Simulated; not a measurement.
Here is a calculation.

input.yaml

```yaml
crystal:
  lattice:
    - [-1.347484, 1.347484, 4.452568]
    - [1.347484, -1.347484, 4.452568]
    - [1.347484, 1.347484, -4.452568]
  atoms:
    - { symbol: Fe, position: [0.660368, 0.660368, 0.0], spin: 3.0 }
    - { symbol: Fe, position: [0.339632, 0.339632, 0.0], spin: 3.0 }
    - { symbol: Si, position: [0.0, 0.0, 0.0] }
kpoints:
  mp_grid: { grid: [14, 14, 14] }
scf:
  occupations: { method: fermi_dirac, width: 0.05 }
hamiltonian:
  xc: pbesol
  pseudopotentials: { kind: all_electron, lapw: { basis_error: 0.002 } }
magnetization:
  spin_polarized: true
output:
  forces: true
  stress: true
  eigenvalues: true
```

Potentials or basis: all-electron LAPW, scalar-relativistic.

Command:

```sh
$ dft run input.yaml --threads 4 --pin off --max-ram 12288MiB --backend cpu --events-out ev --progress --plain --runs-dir out
```

Task: Predict the site moments.

Result: Fe +1.24; Si -0.06 μB.

Task: Estimate the absolute moment.

Result: 2.64 μB per cell.

Task: Estimate the band gap on the k mesh.

Result: None (metal or under the smearing width).

Stress tensor (GPa, compression positive):
```
-8.45  0.00  0.00
 0.00 -8.45  0.00
 0.00  0.00 -8.62
```

Timing: the PBEsol single point behind this (3 atoms in its input) needed 51 s of wall time on 4 threads of Arm Neoverse V1, with a peak memory of 1.3 GiB. The host was shared with other jobs. The program was a development build.
